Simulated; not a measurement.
FeP:

```
Fe P
1.0
     5.18700    0.00000    0.00000
     0.00000    3.09300    0.00000
     0.00000    0.00000    5.79300
Fe P
4 4
Direct
  0.49500 0.75000 0.30000
  0.50500 0.25000 0.70000
  0.00500 0.25000 0.80000
  0.99500 0.75000 0.20000
  0.31000 0.75000 0.93000
  0.69000 0.25000 0.07000
  0.19000 0.25000 0.43000
  0.81000 0.75000 0.57000
```

Program: an electronic-structure code. Alike in all runs: task single point; level PBE; potentials or basis built-in PAW; cell as given; k mesh 5 × 7 × 4; cutoff (eV) 420; smearing fermi-dirac 0.05 eV.

Order these runs on this cell by their pressure, lowest first.
A. spin collinear, program default start; fixed moment (μB) 0.0
B. spin collinear, ferromagnetic start; fixed moment (μB) 3.0
C. spin collinear, ferromagnetic start; fixed moment (μB) 24.0
D. spin collinear, ferromagnetic start; fixed moment (μB) 18.0
E. spin collinear, ferromagnetic start; fixed moment (μB) 15.0

A (-6.4 GPa), B (-3.5 GPa), E (50.1 GPa), D (69.2 GPa), C (105.1 GPa).

Caveats: the total moment is fixed, so each spin has its own Fermi level; the thresholds are loose for stress; the pressure on the cell as given is tens of GPa (some runs).

Cost: 5 timed runs behind this (PBE single point; inputs of 8 atoms) needed 4.7 to 11 s of wall time each (median 8.2 s), on 4 threads of Arm Neoverse V2. Launch command: `dft run input.yaml --threads 4 --pin off --max-ram 11264MiB --backend cpu --events-out ev --progress --plain --runs-dir out`. The hosts were shared with other jobs. The program was a development build.
